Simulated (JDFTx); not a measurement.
Cu3N:

```
CELL_PARAMETERS angstrom
3.80700 0.00000 0.00000
0.00000 3.80700 0.00000
0.00000 0.00000 3.80700
ATOMIC_POSITIONS crystal
Cu 0.00000 0.00000 0.50000
Cu 0.00000 0.50000 0.00000
Cu 0.50000 0.00000 0.00000
N 0.00000 0.00000 0.00000
```

Base run:

* Program: JDFTx 1.7.0 (patched build)
* Functional: PBE
* Potentials or basis: PseudoDojo-SR-PBE-0.5-standard
* Cutoff: 1252 eV
* Density cutoff: 10014 eV
* k mesh: 5 × 5 × 5
* Occupations: fermi-dirac, width 0.05 eV
* Spin: no spin polarisation

Its results: band gap on the k mesh 1.34 eV, indirect (least direct gap 1.77 eV).

Question: The run is repeated on the same cell with these changes: functional from PBE to LDA; potentials or basis from PseudoDojo-SR-PBE-0.5-standard to PseudoDojo-SR-LDA-0.4.1-standard; cutoff from 1252 eV to 1143 eV; density cutoff from 10014 eV to 9143 eV. What comes out?

Answer: Band gap on the k mesh 1.40 eV, indirect (least direct gap 1.79 eV).

Caveats: an odd mesh through Γ misses points on the zone boundary, where band edges often lie.

Wall-clock times with 4 atoms in the input: PBE single point, 95 s on one thread of Arm Neoverse V2; LDA single point, 1.8 min on one thread of Arm Neoverse V1. Launch command: `jdftx -c 1 -i Cu3N.in -o Cu3N.out`. The times give a sense of scale, and aren't a controlled comparison. The hosts were shared, so the times are rough.
